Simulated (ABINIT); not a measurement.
A run of ABINIT 10.8.3 (patched build) is set up as follows.

File run.abi:

```
ndtset 7
getwfk -1
scalecart1 3*0.9795861087
scalecart2 3*0.9864848297
scalecart3 3*0.9932883884
scalecart4 3*1.0000000000
scalecart5 3*1.0066227096
scalecart6 3*1.0131594038
scalecart7 3*1.0196128224

pp_dirpath "./"
pseudos "K.GGA_PBE-JTH.xml, S.GGA_PBE-JTH.xml"

acell 3*1.0 Angstrom
rprim
     0.0000000000     3.7069394613     3.7069394613
     3.7069394613     0.0000000000     3.7069394613
     3.7069394613     3.7069394613     0.0000000000
ntypat 2
znucl 19 16
natom 3
typat 1 1 2
xred
     0.2500000000     0.2500000000     0.2500000000
     0.7500000000     0.7500000000     0.7500000000
     0.0000000000     0.0000000000     0.0000000000

ecut 20.0
pawecutdg 40.0

kptopt 1
ngkpt 6 6 6
nshiftk 1
shiftk 0.0 0.0 0.0

ixc 11

nband 16
occopt 3
tsmear 0.00183747

nstep 100
tolvrs 1.0e-9

iomode 3
prtwf 1
prtden 0
prteig 0
prtebands 0
```

Potentials or basis: JTH PAW PBE v2.0.

Run with:

```console
$ abinit run.abi > log 2>&1
```

Problem. What does it give for the bulk modulus?

Solution. 18.1 GPa.

Problem. Predict the pressure derivative of the bulk modulus.

Solution. 4.4 (rough: it moves with the points fitted).

Problem. What does it give for the equilibrium volume?

Solution. 34.77 Å³/atom.

Energy against volume, from the lowest point:
| volume (Å³/atom) | energy (meV/atom) |
| --- | --- |
| 31.921 | 15.39 |
| 32.601 | 8.57 |
| 33.280 | 3.90 |
| 33.959 | 1.12 |
| 34.638 | 0.00 |
| 35.317 | 0.45 |
| 35.997 | 2.28 |

Caveat: pressures at fixed basis lie under the slope of the energies.

Run time: the PBE equation of state behind this (3 atoms in its input) took 3 min on one thread of Arm Neoverse V2. The host was shared with other jobs, which can slow a run.
